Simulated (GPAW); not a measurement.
Crystal: SiMo3.

```
Mo Si
1.0
     4.88900    0.00000    0.00000
     0.00000    4.88900    0.00000
     0.00000    0.00000    4.88900
Mo Si
6 2
Direct
  0.00000 0.50000 0.25000
  0.00000 0.50000 0.75000
  0.50000 0.25000 0.00000
  0.75000 0.00000 0.50000
  0.50000 0.75000 0.00000
  0.25000 0.00000 0.50000
  0.50000 0.50000 0.50000
  0.00000 0.00000 0.00000
```

| Quantity | Value |
| --- | --- |
| Program | GPAW 26.7.0 |
| Task | relaxation of cell and atoms |
| Functional | PBEsol |
| Dispersion | D4 |
| Potentials or basis | PAW data sets generated in the run's folder for this functional |
| Cutoff | 600 eV |
| Basis | pw |
| k mesh | 4 × 4 × 4 |
| Occupations | fermi-dirac, width 0.05 eV |
| Spin | no spin polarisation |

At the start: pressure -7.1 GPa; volume 14.61 Å³/atom.

Problem. How do energy, volume and symmetry change on relaxing?

Solution. Over 3 steps the energy falls by 8.7 meV/atom and the volume is 14.20 Å³/atom (-2.8 %); space group Pm-3n (No. 223, to 0.05 Å).

The path:
```tsv
step	energy change (eV)	largest force (eV/Å)	pressure (GPa)	volume (Å³)
1	0.0000	0.0001	-7.13	116.86
2	-0.0166	0.0001	-6.28	116.45
3	-0.0696	0.0003	0.19	113.59
```

Final structure:
```cif
data_structure
_symmetry_space_group_name_H-M 'P 1'
_symmetry_Int_Tables_number 1
_cell_length_a 4.8430
_cell_length_b 4.8430
_cell_length_c 4.8430
_cell_angle_alpha 90.000
_cell_angle_beta 90.000
_cell_angle_gamma 90.000
_cell_volume 113.59
loop_
_atom_site_label
_atom_site_type_symbol
_atom_site_fract_x
_atom_site_fract_y
_atom_site_fract_z
_atom_site_occupancy
Mo1 Mo 0.00000 0.50000 0.25000 1
Mo2 Mo 0.00000 0.50000 0.75000 1
Mo3 Mo 0.50000 0.25000 0.00000 1
Mo4 Mo 0.75000 0.00000 0.50000 1
Mo5 Mo 0.50000 0.75000 0.00000 1
Mo6 Mo 0.25000 0.00000 0.50000 1
Si1 Si 0.50000 0.50000 0.50000 1
Si2 Si 0.00000 0.00000 0.00000 1
```

Caveat: the real-space grid changes only in steps as the cell moves; pairwise dispersion overbinds metals, which lowers pressure and volume.

Time and hardware: the PBEsol+D4 cell relaxation behind this (8 atoms in its input) took 2.1 min of wall time on one thread of AMD EPYC 7R43 (Zen 3). The host was shared, so the time is rough.
